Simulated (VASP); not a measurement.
# Sr3B2S6 (C2/c) in VASP: single point with PBE

Aim: the single point of Sr3B2S6 with PBE.

All numbers are computed with VASP 6.6.1; they aren't measurements. Logs are shortened: lines on timing, memory, paths and dates and some standing lists are left out, and cuts for length are marked.

### 1 The crystal as given

The structure is monoclinic, space group C2/c (No. 15). Conventional cell: a = 10.250 Å, b = 6.649 Å, c = 15.515 Å, α = 90.00°, β = 102.24°, γ = 90.00°. Sr (site symmetry 1) is surrounded by 8 S at 3.03 to 3.19 Å and 2 B at 3.38 to 3.39 Å. Sr (site symmetry 2) is surrounded by 8 S at 3.10 to 3.20 Å and 2 B at 3.43 Å. B (site symmetry 1) is surrounded by 3 S at 1.81 to 1.84 Å. S (site symmetry 1) is surrounded by 1 B at 1.84 Å. S (site symmetry 1) is surrounded by 1 B at 1.81 Å. S (site symmetry 1) is surrounded by 1 B at 1.83 Å.

The cell comes from a database or a generator and needn't be the stable form of this composition.

### 2 Single point, PBE

Contents of INCAR:

```
SYSTEM = Sr3B2S6
PREC = Accurate
ENCUT = 520
EDIFF = 1E-7
ISMEAR = 0
SIGMA = 0.1
LREAL = Auto
LASPH = .TRUE.
NELM = 100
ALGO = Fast
ISIF = 2
LWAVE = .FALSE.
LCHARG = .FALSE.
GGA = PE
NBANDS = 89
```

Contents of KPOINTS:

```
regular mesh
0
G
  4 4 1
  0 0 0
```

Contents of POSCAR:

```
Sr3B2S6
1.0
    5.1247620000     -3.3246310000      0.0000000000
    5.1247620000      3.3246310000      0.0000000000
   -3.2895950000      0.0000000000     15.1621940000
Sr B S
6 4 12
Direct
    0.6483190000      0.6771650000      0.5868150000
    0.3228350000      0.3516810000      0.9131850000
    0.3516810000      0.3228350000      0.4131850000
    0.6771650000      0.6483190000      0.0868150000
    0.9796160000      0.0203840000      0.7500000000
    0.0203840000      0.9796160000      0.2500000000
    0.2570350000      0.4657160000      0.6351830000
    0.5342840000      0.7429650000      0.8648170000
    0.7429650000      0.5342840000      0.3648170000
    0.4657160000      0.2570350000      0.1351830000
    0.1271700000      0.7233120000      0.5704560000
    0.2766880000      0.8728300000      0.9295440000
    0.4722310000      0.0844790000      0.2200040000
    0.9155210000      0.5277690000      0.2799960000
    0.5277690000      0.9155210000      0.7799960000
    0.0844790000      0.4722310000      0.7200040000
    0.2318980000      0.5459250000      0.1078120000
    0.4540750000      0.7681020000      0.3921880000
    0.7681020000      0.4540750000      0.8921880000
    0.5459250000      0.2318980000      0.6078120000
    0.7233120000      0.1271700000      0.0704560000
    0.8728300000      0.2766880000      0.4295440000
```

Potentials or basis: VASP PAW PBE potentials, release 64 (Sr_sv, B, S).

Started as:

```sh
> cat potpaw_PBE.64/Sr_sv/POTCAR potpaw_PBE.64/B/POTCAR potpaw_PBE.64/S/POTCAR > POTCAR
> mpirun -np 1 vasp_std > vasp.out
```

OUTCAR:

```text
SYSTEM = Sr3B2S6
   PREC = Accurate
   ENCUT = 520
   EDIFF = 1E-7
   ISMEAR = 0
   LREAL = Auto
   LASPH = .TRUE.
   NELM = 100
   ISIF = 2
   GGA = PE

 ion  position               nearest neighbor table
   1  0.648  0.677  0.587-  16 3.03  11 3.05  18 3.10  11 3.11  20 3.11  20 3.15  15 3.16  22 3.19
                             7 3.38   7 3.39   9 3.49   3 3.82   5 3.83   5 4.67   5 4.72   3 4.72
   2  0.323  0.352  0.913-  15 3.03  12 3.05  17 3.10  12 3.11  19 3.11  19 3.15  16 3.16  21 3.19
                             8 3.38   8 3.39  10 3.49   4 3.82   5 3.83   5 4.67   5 4.72   4 4.72
   3  0.352  0.323  0.413-  14 3.03  22 3.05  20 3.10  22 3.11  18 3.11  18 3.15  13 3.16  11 3.19
                             9 3.38   9 3.39   7 3.49   1 3.82   6 3.83   6 4.67   6 4.72   1 4.72
   4  0.677  0.648  0.087-  13 3.03  21 3.05  19 3.10  21 3.11  17 3.11  17 3.15  14 3.16  12 3.19
                            10 3.38  10 3.39   8 3.49   2 3.82   6 3.83   6 4.67   6 4.72   2 4.72
   5  0.980  0.020  0.750-  11 3.10  12 3.10  15 3.11  16 3.11  20 3.11  19 3.11  16 3.20  15 3.20
                             7 3.43   8 3.43   1 3.83   2 3.83   1 4.67   2 4.67   2 4.72   1 4.72
   6  0.020  0.980  0.250-  21 3.10  22 3.10  14 3.11  13 3.11  18 3.11  17 3.11  14 3.20  13 3.20
                            10 3.43   9 3.43   3 3.83   4 3.83   4 4.67   3 4.67   4 4.72   3 4.72
   7  0.257  0.466  0.635-  16 1.81  20 1.83  11 1.84   1 3.38   1 3.39   5 3.43   3 3.49
   8  0.534  0.743  0.865-  15 1.81  19 1.83  12 1.84   2 3.38   2 3.39   5 3.43   4 3.49
   9  0.743  0.534  0.365-  14 1.81  18 1.83  22 1.84   3 3.38   3 3.39   6 3.43   1 3.49
  10  0.466  0.257  0.135-  13 1.81  17 1.83  21 1.84   4 3.38   4 3.39   6 3.43   2 3.49
  11  0.127  0.723  0.570-   7 1.84   1 3.05   5 3.10   1 3.11   3 3.19
  12  0.277  0.873  0.930-   8 1.84   2 3.05   5 3.10   2 3.11   4 3.19
  13  0.472  0.084  0.220-  10 1.81   4 3.03   6 3.11   3 3.16   6 3.20
  14  0.916  0.528  0.280-   9 1.81   3 3.03   6 3.11   4 3.16   6 3.20
  15  0.528  0.916  0.780-   8 1.81   2 3.03   5 3.11   1 3.16   5 3.20
  16  0.084  0.472  0.720-   7 1.81   1 3.03   5 3.11   2 3.16   5 3.20
  17  0.232  0.546  0.108-  10 1.83   2 3.10   4 3.11   6 3.11   4 3.15
  18  0.454  0.768  0.392-   9 1.83   1 3.10   3 3.11   6 3.11   3 3.15
  19  0.768  0.454  0.892-   8 1.83   4 3.10   2 3.11   5 3.11   2 3.15
  20  0.546  0.232  0.608-   7 1.83   3 3.10   1 3.11   5 3.11   1 3.15
  21  0.723  0.127  0.070-  10 1.84   4 3.05   6 3.10   4 3.11   2 3.19
  22  0.873  0.277  0.430-   9 1.84   3 3.05   6 3.10   3 3.11   1 3.19

  LATTYP: Found a base centered monoclinic cell.
 ALAT       =    10.2495240000
 B/A-ratio  =     0.6487386146
 C/A-ratio  =     1.5137236043
 COS(beta)  =    -0.2120274806

  Lattice vectors:

 A1 = (   5.1247620000,  -3.3246310000,   0.0000000000)
 A2 = (   5.1247620000,   3.3246310000,   0.0000000000)
 A3 = (  -3.2895950000,   0.0000000000,  15.1621940000)

Analysis of symmetry for initial positions (statically):
=====================================================================
 Subroutine PRICEL returns:
 Original cell was already a primitive cell.

 Routine SETGRP: Setting up the symmetry group for a
 base centered monoclinic supercell.

 Subroutine GETGRP returns: Found  4 space group operations
 (whereof  2 operations were pure point group operations)
 out of a pool of  4 trial point group operations.

The static configuration has the point symmetry S_2 .
 The point group associated with its full space group is C_2h.

Analysis of symmetry for dynamics (positions and initial velocities):
=====================================================================
 Subroutine PRICEL returns:
 Original cell was already a primitive cell.

 Routine SETGRP: Setting up the symmetry group for a
 base centered monoclinic supercell.

 Subroutine GETGRP returns: Found  4 space group operations
 (whereof  2 operations were pure point group operations)
 out of a pool of  4 trial point group operations.

The dynamic configuration has the point symmetry S_2 .
 The point group associated with its full space group is C_2h.

 Subroutine INISYM returns: Found  4 space group operations
 (whereof  2 operations are pure point group operations),
 and found     1 'primitive' translations

----------------------------------------------------------------------------------------

                                     Primitive cell

  volume of cell :     516.6652

  direct lattice vectors                    reciprocal lattice vectors
     5.124762000 -3.324631000  0.000000000     0.097565506 -0.150392630  0.021167847
     5.124762000  3.324631000  0.000000000     0.097565506  0.150392630  0.021167847
    -3.289595000  0.000000000 15.162194000     0.000000000  0.000000000  0.065953516

  length of vectors
     6.108711553  6.108711553 15.514946412     0.180513293  0.180513293  0.065953516

[... 65 lines left out ...]
     0.045128323  0.045128323  0.065953516

  Shift w.r.t. Gamma in fractional coordinates (k-lattice)
     0.000000000  0.000000000  0.000000000

 Subroutine IBZKPT returns following result:
 ===========================================

 Found      7 irreducible k-points:

 Following reciprocal coordinates:
            Coordinates               Weight
  0.000000  0.000000  0.000000      1.000000
  0.250000 -0.000000 -0.000000      4.000000
  0.500000 -0.000000 -0.000000      2.000000
  0.250000  0.250000  0.000000      2.000000
  0.500000  0.250000  0.000000      4.000000
 -0.250000  0.250000  0.000000      2.000000
  0.500000  0.500000  0.000000      1.000000
   k-points           NKPTS =      7   k-points in BZ     NKDIM =      7   number of bands    NBANDS=     89
   number of dos      NEDOS =    301   number of ions     NIONS =     22
   total plane-waves  NPLWV = 276480
   dimension x,y,z NGX =    48 NGY =   48 NGZ =  120
   dimension x,y,z NGXF=    96 NGYF=   96 NGZF=  240
   ions per type =               6   4  12
   NGX,Y,Z   is equivalent  to a cutoff of  13.06, 13.06, 12.86 a.u.
   NGXF,Y,Z  is equivalent  to a cutoff of  26.13, 26.13, 25.72 a.u.
 SYSTEM =  Sr3B2S6
   PREC   = accura    normal or accurate (medium, high low for compatibility)
   ISTART =      0    job   : 0-new  1-cont  2-samecut
   ICHARG =      2    charge: 1-file 2-atom 10-const
   ISPIN  =      1    spin polarized calculation?
   LNONCOLLINEAR =      F non collinear calculations
   LSORBIT =      F    spin-orbit coupling
   LASPH  =      T    aspherical Exc in radial PAW
   ENCUT  =  520.0 eV  38.22 Ry    6.18 a.u.  11.36 11.36 28.85*2*pi/ulx,y,z
   NELM   =    100;   NELMIN=  2; NELMDL= -5     # of ELM steps
   EDIFF  = 0.1E-06   stopping-criterion for ELM
   LREAL  =      T    real-space projection
   EDIFFG = 0.1E-05   stopping-criterion for IOM
   NSW    =      0    number of steps for IOM
   IBRION =     -1    ionic relax: 0-MD 1-quasi-New 2-CG
   NFREE  =      0    steps in history (QN), initial steepest desc. (CG)
   ISIF   =      2    stress and relaxation
   ISYM   =      2    0-nonsym 1-usesym 2-fastsym
   POTIM  = 0.5000    time-step for ionic-motion
   TEBEG  =    0.0;   TEEND  =   0.0 temperature during run
   PSTRESS=    0.0 pullay stress
   NELECT =     144.0000    total number of electrons
   NUPDOWN=      -1.0000    fix difference up-down
   EMIN   =  10.00;   EMAX   =-10.00  energy-range for DOS
   EFERMI =   0.00;   METHOD = LEGACY
   ISMEAR =     0;   SIGMA  =   0.10  broadening in eV -4-tet -1-fermi 0-gaus
   EFERMI_NEDOS =   21; number of points for ismear=-14 and -15
   IALGO  =     68    algorithm
   IMIX   =      4    mixing-type and parameters
     AMIX     =   0.40;   BMIX     =  1.00
     AMIX_MAG =   1.60;   BMIX_MAG =  1.00
  volume/ion in A,a.u.               =      23.48       158.48
  Fermi-wavevector in a.u.,A,eV,Ry     =   1.069365  2.020807 15.558824  1.143541
  Thomas-Fermi vector in A             =   2.205042
   LORBIT       =      0    0 simple, 1 ext, 2 COOP (PROOUT), +10 PAW based schemes
   GGA     = PE    functional components
   LHFCALC =     F    Hartree Fock is set to
   AEXX    =    0.0000 exact exchange contribution
   IVDW    =     0    specifies the selected vdW correction
   LEPSILON=     F    determine dielectric tensor
   LRPA    =     F    only Hartree local field effects (RPA)
 non-spin polarized calculation
 RMM-DIIS sequential band-by-band and
 Gauss-broadening in eV      SIGMA  =   0.10
  energy-cutoff  :      520.00
  volume of cell :      516.67
 maximum number of plane-waves:     13933
 NGX is ok and might be reduce to    48
   NGX = 23   NGY = 23   NGZ = 57

 number of electron     143.9999991 magnetization

 Free energy of the ion-electron system (eV)
  ---------------------------------------------------
  ext. energy  EPLUGINS =         0.00000000
  ---------------------------------------------------
  free energy    TOTEN  =      -116.95334676 eV

  energy without entropy =     -116.95334676  energy(sigma->0) =     -116.95334676

 E-fermi :   2.9278     XC(G=0):  -8.8264

 val. band max:        2.4744609702   @ k =   0.0000   0.0000   0.0000
 cond. band min:       4.8479152718   @ k =   0.2500   0.2500   0.0000
 fundamental gap:      2.3734543016
 Fermi energy:         2.9278179641

 k-point     1 :       0.0000    0.0000    0.0000
  band No.  band energies     occupation
      1     -31.9644      2.00000
      2     -31.9643      2.00000
      3     -31.8622      2.00000
      4     -31.8615      2.00000
      5     -31.8502      2.00000
      6     -31.8497      2.00000
[... 598 lines left out ...]
     83       7.3080      0.00000
     84       7.4071      0.00000
 [bands above 84 left out]

------------------------ aborting loop because EDIFF is reached ----------------------------------------

  FORCE on cell =-STRESS in cart. coord.  units (eV):
  Direction    XX          YY          ZZ          XY          YZ          ZX
  --------------------------------------------------------------------------------------
  -------------------------------------------------------------------------------------
  Total        2.1155496      2.2474680      2.2858653      0.0000000      0.0000000     -0.2317313
  in kB        6.5603136      6.9693923      7.0884621      0.0000000      0.0000000     -0.7185982
  external PRESSURE =       6.8727227 kB  Pullay stress =       0.0000000 kB

 VOLUME and BASIS-vectors are now :
 -----------------------------------------------------------------------------
  energy-cutoff  :      520.00
  volume of cell :      516.67
      direct lattice vectors                 reciprocal lattice vectors
     5.124762000 -3.324631000  0.000000000     0.097565506 -0.150392630  0.021167847
     5.124762000  3.324631000  0.000000000     0.097565506  0.150392630  0.021167847
    -3.289595000  0.000000000 15.162194000     0.000000000  0.000000000  0.065953516

 POSITION                                       TOTAL-FORCE (eV/Angst)
 -----------------------------------------------------------------------------------
      4.86241      0.09590      8.89740        -0.007155     -0.009034      0.007736
      0.45273      0.09590     13.84589         0.007155     -0.009034     -0.007736
      2.09752     -0.09590      6.26479         0.007155      0.009034     -0.007736
      6.50720     -0.09590      1.31631        -0.007155      0.009034      0.007736
      2.65757     -3.18909     11.37165        -0.000000     -0.014007     -0.000000
      4.30236      3.18909      3.79055        -0.000000      0.014007     -0.000000
[... 14 lines left out ...]
      4.12675     -1.98195      1.06827         0.028833     -0.027213     -0.018878
      4.47798     -1.98195      6.51283        -0.028833     -0.027213      0.018878
 -----------------------------------------------------------------------------------
    total drift:                               -0.000000     -0.000000      0.000000

  FREE ENERGIE OF THE ION-ELECTRON SYSTEM (eV)
  ---------------------------------------------------
  free  energy   TOTEN  =      -116.9533467631 eV

  energy  without entropy=     -116.9533467631  energy(sigma->0) =     -116.95334676
```

Run time: 18 min. Hardware: 1 thread of Intel Xeon Platinum 8488C (Sapphire Rapids), shared host; peak memory 0.71 GiB.

What came out:

- Free energy: -116.9533 eV
- Pressure: 0.7 GPa
- Largest force: 0.113 eV/Å
- Band gap on the k mesh: 2.37 eV, indirect (least direct gap 2.44 eV)

Forces in eV/Å, atoms in the order of the input:
```
Sr  -0.007 -0.009  0.008
Sr   0.007 -0.009 -0.008
Sr   0.007  0.009 -0.008
Sr  -0.007  0.009  0.008
Sr   0.000 -0.014  0.000
Sr   0.000  0.014  0.000
B    0.002  0.000  0.002
B   -0.002  0.000 -0.002
B   -0.002  0.000 -0.002
B    0.002  0.000  0.002
S    0.029  0.027 -0.019
S   -0.029  0.027  0.019
S   -0.064 -0.057  0.055
S    0.064 -0.057 -0.055
S    0.064  0.057 -0.055
S   -0.064  0.057  0.055
S    0.037  0.097 -0.043
S   -0.037  0.097  0.043
S   -0.037 -0.097  0.043
S    0.037 -0.097 -0.043
S    0.029 -0.027 -0.019
S   -0.029 -0.027  0.019
```

Stress tensor (GPa, compression positive):
```
 0.66  0.00 -0.07
 0.00  0.70  0.00
-0.07  0.00  0.71
```

Levels at points of the mesh, in eV from the valence-band top:
| k point | band 69 | band 70 | band 71 | band 72 | band 73 | band 74 | band 75 | band 76 |
| --- | --- | --- | --- | --- | --- | --- | --- | --- |
| (0.00, 0.00, 0.00) | -0.59 | -0.59 | -0.33 | 0.00 | 2.45 | 2.58 | 2.81 | 3.00 |
| (0.50, 0.00, 0.00) | -0.90 | -0.76 | -0.64 | -0.61 | 2.62 | 2.78 | 3.20 | 3.27 |
| (0.50, 0.50, 0.00) | -0.91 | -0.68 | -0.22 | -0.02 | 2.42 | 2.45 | 2.82 | 2.87 |

Caveat: an odd mesh through Γ misses points on the zone boundary, where band edges often lie.
